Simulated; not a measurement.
## CuCl: pressure against volume, fitted

```xyz
4
Lattice="3.9100 0.0000 0.0000 -1.9550 3.3862 0.0000 0.0000 0.0000 6.4200" Properties=species:S:1:pos:R:3 pbc="T T T"
Cu    0.0000    2.2574    0.0000
Cu    1.9550    1.1287    3.2100
Cl    0.0000    2.2574    2.4717
Cl    1.9550    1.1287    5.6817
```

Atoms are numbered in the order listed.

The cell is COD entry 9008865, as deposited and not checked against the literature; nothing was relaxed.

All numbers below come from an electronic-structure code, DFT, PBE, all-electron LAPW, scalar-relativistic.

Sampling and basis: a Γ-centred 12×12×7 k mesh, Fermi–Dirac smearing of 0.03 eV, basis error target 1 meV/atom, no spin polarisation.

The cell is scaled evenly. Fractional coordinates are held (clamped ions).

```
V (Å³/atom)  P (GPa)
     19.975     0.18
     20.400    -0.79
     20.825    -1.65
     21.038    -2.04
     21.250    -2.41
     21.463    -2.75
     21.675    -3.07
     22.100    -3.65
```

Question: Fit a third-order Birch–Murnaghan curve to the pressures.

Answer: P = (3B0/2)(y^(7/2) − y^(5/2))[1 + (3/4)(B0′ − 4)(y − 1)] with y = (V0/V)^(2/3) fits within 0.01 GPa for V0 = 20.050 Å³/atom, B0 = 47.9 GPa and B0′ = 5.04.

Question: Predict the pressure at the withheld volume, 22.525 Å³/atom.

Answer: There y = 0.9253, so the fit gives -4.16 GPa; the run gave -4.16 GPa.

Run times: 9 timed runs behind this (inputs of 4 atoms) took 60 s to 1.8 min of wall time each (median 74 s), on one thread of Intel Xeon 6975P-C (Granite Rapids) or Intel Xeon Platinum 8488C (Sapphire Rapids), where recorded. Launch command of the longest: `dft run input.yaml --threads 1 --pin off --max-ram 6144MiB --backend cpu --events-out ev --progress --plain --runs-dir out`. Some hosts were shared, and the program was a development build.
